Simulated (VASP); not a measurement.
## SbPb under changes of volume

One of the cells (32.224 Å³/atom); the others are scaled copies at fixed shape and fractional positions:

```
Pb Sb
1.0
     0.00000    3.18218    3.18218
     3.18218    0.00000    3.18218
     3.18218    3.18218    0.00000
Pb Sb
1 1
Direct
  0.00000 0.00000 0.00000
  0.50000 0.50000 0.50000
```

The cell comes from a database or a generator and needn't be the stable form of this composition.

* Program: VASP 6.6.1
* Functional: PBE
* Potentials or basis: VASP PAW PBE potentials, release 64 (Pb_d, Sb)
* Cutoff: 520 eV
* k mesh: 7 × 7 × 7
* Occupations: fermi-dirac, width 0.05 eV
* Spin: no spin polarisation

| volume (Å³/atom) | energy over the lowest point (meV/atom) | pressure (GPa) |
| --- | --- | --- |
| 29.696 | 38.14 | 4.8 |
| 30.328 | 21.79 | 3.5 |
| 30.960 | 10.34 | 2.3 |
| 32.224 | 0.00 | 0.3 |
| 32.855 | 0.24 | -0.5 |
| 33.487 | ? | ? |

What does the run at 33.487 Å³/atom give?

Energy over the lowest point 3.55 meV/atom; pressure -1.2 GPa.

Worked out: A Birch-Murnaghan fit of order 3 (a polynomial in V^(-2/3)) to the other rows has its minimum at 32.49 Å³/atom with B0 = V·E''(V) = 43 GPa and B' = 4.9. It gives 3.56 meV/atom at 33.487 Å³/atom, against the run's 3.55, and -dE/dV = -1.2 GPa, against -1.2.

Energies are extrapolated to zero smearing.

Timing: 6 timed runs behind this (PBE equation of state; inputs of 2 atoms) took 20 to 26 s of wall time each (median 23 s), on one MPI rank of Intel Xeon Platinum 8488C (Sapphire Rapids). Launch command: `mpirun -np 1 vasp_std > vasp.out`. The hosts were shared with other jobs, which can slow a run.
